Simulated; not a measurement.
# Cu₃Sn (P6_3/mmc), rigid cleavage

All numbers below come from DFT PBE, scalar-relativistic, plane waves, PAW. Cutoff 420 eV, Γ-centred 7×9×4 k-points, Gaussian smearing of 0.15 eV. No spin polarisation. Energies are free energies at this smearing, counted from the undisturbed cell; pressure is positive in compression.

Zero of the scan (relaxed at this level; with this scan's settings it stands at -0.1 GPa; it needn't be the usual structure):

```
Cu Sn
1.0
     2.78057   -4.81609    0.00000
     0.00000    0.00000   -4.36653
     8.34172    4.81609    0.00000
Cu Sn
12 4
Direct
  0.23358 0.25000 0.82786
  0.73358 0.25000 0.32786
  0.00000 0.75000 0.90572
  0.50000 0.75000 0.40572
  0.73358 0.75000 0.17214
  0.23358 0.75000 0.67214
  0.76642 0.25000 0.82786
  0.26642 0.25000 0.32786
  0.50000 0.25000 0.09428
  0.00000 0.25000 0.59428
  0.26642 0.75000 0.17214
  0.76642 0.75000 0.67214
  0.50000 0.75000 0.91667
  0.00000 0.75000 0.41667
  0.00000 0.25000 0.08333
  0.50000 0.25000 0.58333
```

The cut lies on the cell's a–b face, a (1 0 0) plane (indices in the standard cell, whose axes needn't be the Cartesian ones shown) of area 24.28 Å², between layers 1.61 Å apart. Vector c is lengthened by d along the normal with the atoms' Cartesian places fixed: one unrelaxed cut a cell. The cell is metallic on the mesh throughout.

```csv
d (Å),energy (J/m²),traction dE/dd (GPa)
0.00,0.00,-0.5
0.50,0.39,11.8
1.00,0.95,9.6
2.00,?,?
3.00,1.64,0.5
6.00,1.68,0.0
```

(1) Give the withheld values.

## Answers

(1) energy (J/m²) at d (Å) = 2.00: 1.51; traction dE/dd (GPa) at d (Å) = 2.00: 2.6.

Cost: 6 runs of about 21 core-minutes in all, on Arm Neoverse V2 (shared hosts).